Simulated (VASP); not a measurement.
Runs of VASP 6.6.1 on TiS. It takes space group P-6m2 (No. 187, hexagonal). The conventional cell has a = 3.267 Å, b = 3.267 Å, c = 3.217 Å, α = 90.00°, β = 90.00°, γ = 120.00°. Ti (site symmetry -6m2) is surrounded by 6 S at 2.48 Å. S (site symmetry -6m2) has 6 Ti at 2.48 Å as nearest neighbours. The cell comes from a database or a generator and needn't be the stable form of this composition.

```csv
task,level,potentials or basis,U,cell,smearing,further INCAR settings,gap on the mesh (eV),pressure (GPa)
single point,PBE+D3(BJ)+U,"VASP PAW PBE potentials, release 64 (Ti_sv, S)",Ti d U = 3 eV,"atoms moved at random, drawn with an rms of 0.1 Å",fermi-dirac 0.05 eV,ALGO = Normal; EDIFF = 1.00e-06,none,0.8
single point,PBEsol,"VASP PAW PBE potentials, release 54 (Ti_sv, S)",-,as given,gaussian 0.1 eV,ALGO = Fast; EDIFF = 1e-06,none,-5.2
optical spectrum,revPBE,"VASP PAW PBE potentials, release 64 (Ti_sv, S)",-,volume scaled by 1.04,fermi-dirac 0.02 eV,ALGO = Fast; EDIFF = 1e-06; NBANDS = 33,none,(a)
single point,PBEsol,"VASP PAW PBE potentials, release 54 (Ti_sv, S)",-,as given,gaussian 0.1 eV,ALGO = Normal; EDIFF = 1.00e-06,none,-5.4
```

Alike in all rows: no spin polarisation; k mesh 9 × 9 × 8; cutoff (eV) 520.

Problem. Fill in the values left out.

Solution. (a) -2.7.

Caveats: the PAW data sets were made with another functional, which shifts forces and pressure a little (some runs); U without spin polarisation on a metal has little footing (some runs); pairwise dispersion overbinds metals, which lowers pressure and volume (some runs); spectra need much finer meshes, so this one isn't converged (some runs); independent-particle spectra lack excitons (some runs); the intraband (Drude) part of a metal's response may be missing (some runs).

A gap of «none» marks a metal or a gap under the smearing width.

Time and hardware: 4 timed runs behind this (inputs of 2 atoms) needed 8.5 to 31 s of wall time each, on one MPI rank of Intel Xeon 6975P-C (Granite Rapids). Among them: PBEsol single point (2 runs), 8.5 to 19 s each; PBE+D3(BJ)+U single point, 31 s. Each time covers all that its run computed. The hosts were shared with other jobs, which can slow a run.
